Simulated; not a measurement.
## Defect calculation, host AlAs

These are results of DFT PBE, scalar-relativistic, plane waves, PAW, not measurements. Run with 420 eV cutoff, 2×2×2 k-mesh, shifted by half a step, Gaussian smearing of 0.01 eV, collinear spin.

Host crystal, relaxed:

```cif
data_structure
_symmetry_space_group_name_H-M 'P 1'
_symmetry_Int_Tables_number 1
_cell_length_a 4.0417
_cell_length_b 4.0417
_cell_length_c 6.6412
_cell_angle_alpha 90.000
_cell_angle_beta 90.000
_cell_angle_gamma 120.000
_cell_volume 93.95
loop_
_atom_site_label
_atom_site_type_symbol
_atom_site_fract_x
_atom_site_fract_y
_atom_site_fract_z
_atom_site_occupancy
Al1 Al 0.33333 0.66667 0.00070 1
Al2 Al 0.66667 0.33333 0.50070 1
As1 As 0.33333 0.66667 0.37530 1
As2 As 0.66667 0.33333 0.87530 1
```

Supercell of 48 atoms, rows in host cell vectors: 2 2 1; -2 0 1; 0 -2 1. Atoms relax at the host's cell, keeping the symmetry that the supercell leaves at the site. The cell is small, so energies carry finite-size errors of tenths of an eV. The host's Kohn–Sham gap is 1.70 eV. Atoms are taken from and returned to the elements' standard states. Charged cells are corrected for image charges with the computed static dielectric tensor (mean 11.5) and aligned with the host's potential at far atoms (alignment terms reach 0.09 eV). No band-filling term is added, and the Fermi level counts from the host's valence band top.

The defect is a foreign atom on an Al site at (0.333, 0.667, 0.001) of the host cell.

| charge | E_f at the valence band top (eV) | over the neutral state (eV) | moment (μB) | largest move (Å) | atoms near the site |
| --- | --- | --- | --- | --- | --- |
| +1 | 1.85 | 0.00 | 3.00 | 0.04 | 3 As at 2.44 Å, 1 As at 2.45 Å |
| 0 | 1.85 | 0.00 | 4.00 | 0.03 | 4 As at 2.48 Å |
| -1 | 2.21 | 0.36 | 5.00 | 0.03 | 1 As at 2.50 Å, 3 As at 2.51 Å |

Among the charges computed the stable one is 0 at the valence band top, changing to -1 at 0.36 eV. In charge 0 the cell has partly filled bands: a level of the defect may be part filled, the carrier may sit in the host's bands, or levels may cross between the k points, so transitions that involve it are doubtful.

(1) Which element is it? Judge by the nearest distance in charge 0 and covalent radii.
A. Mn
B. Re
C. Hf
D. O
E. Ti

Results:

(1) A. The nearest neighbour is As at 2.48 Å, and the summed covalent radii with As are 2.94 Å for Hf, 2.58 Å for Mn, 1.85 Å for O, 2.70 Å for Re, 2.79 Å for Ti, so Mn fits best. Bonds can miss such sums by a tenth of an ångström or more.

Time and hardware: 7 of the runs behind this needed 1.9 s to 5.8 min of wall time each (median 96 s), on 1 to 10 threads of Arm Neoverse V1 or Intel Xeon Platinum 8259CL (Skylake/Cascade Lake), where recorded. For example: PBE single point, 35 s on 4 threads; PBE relaxation (3 runs), 4.9 to 5.8 min each on 4 threads. Launch command of the longest: `dft run input.yaml --threads 4 --pin off --max-ram 6144MiB --backend cpu --events-out ev --progress --plain --runs-dir out`. The times give a sense of scale, and aren't a controlled comparison. Some machines were shared, and the program was a development build.
